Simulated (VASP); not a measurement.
A run of VASP 6.6.1 is set up as follows.

Contents of INCAR:

```
  ALGO = Normal
  EDIFF = 1E-6
  EDIFFG = -0.01
  ENCUT = 600
  GGA = PE
  IBRION = 2
  ISIF = 3
  ISMEAR = -1
  IVDW = 13
  LASPH = T
  LCHARG = F
  LREAL = F
  LWAVE = F
  NELM = 80
  NSW = 40
  PREC = Accurate
  SIGMA = 0.05
```

File KPOINTS:

```
k-points
0
Gamma
  8 8 8
```

The input POSCAR:

```
InTe
1.0
    0.0000000000      3.0800000000      3.0800000000
    3.0800000000      0.0000000000      3.0800000000
    3.0800000000      3.0800000000      0.0000000000
Te In
1 1
Direct
    0.5000000000      0.5000000000      0.5000000000
    0.0000000000      0.0000000000      0.0000000000
```

Potentials or basis: VASP PAW PBE potentials, release 64 (Te, In_d).

The run is started by

```bash
$ cat potpaw_PBE.64/Te/POTCAR potpaw_PBE.64/In_d/POTCAR > POTCAR
$ mpirun -np 1 vasp_std > vasp.out
```

Question: What does it give for the relaxed volume?

Answer: 29.67 Å³/atom.

Question: Predict the space group after relaxing (to 0.05 Å).

Answer: Fm-3m (No. 225).

Question: Estimate the dispersion energy per atom.

Answer: -0.425 eV.

Final structure:
```xyz
2
Lattice="0.0000 3.0958 3.0958 3.0958 0.0000 3.0958 3.0958 3.0958 0.0000" Properties=species:S:1:pos:R:3 pbc="T T T"
Te    3.0958    3.0958    3.0958
In    0.0000    0.0000    0.0000
```

Caveat: pairwise dispersion overbinds metals, which lowers pressure and volume. The run has no spin-orbit coupling, so splittings on Te are missing.

Run time: the PBE+D4 cell relaxation behind this (2 atoms in its input) took 49 s on one MPI rank of Intel Xeon Platinum 8488C (Sapphire Rapids). The host was shared with other jobs.
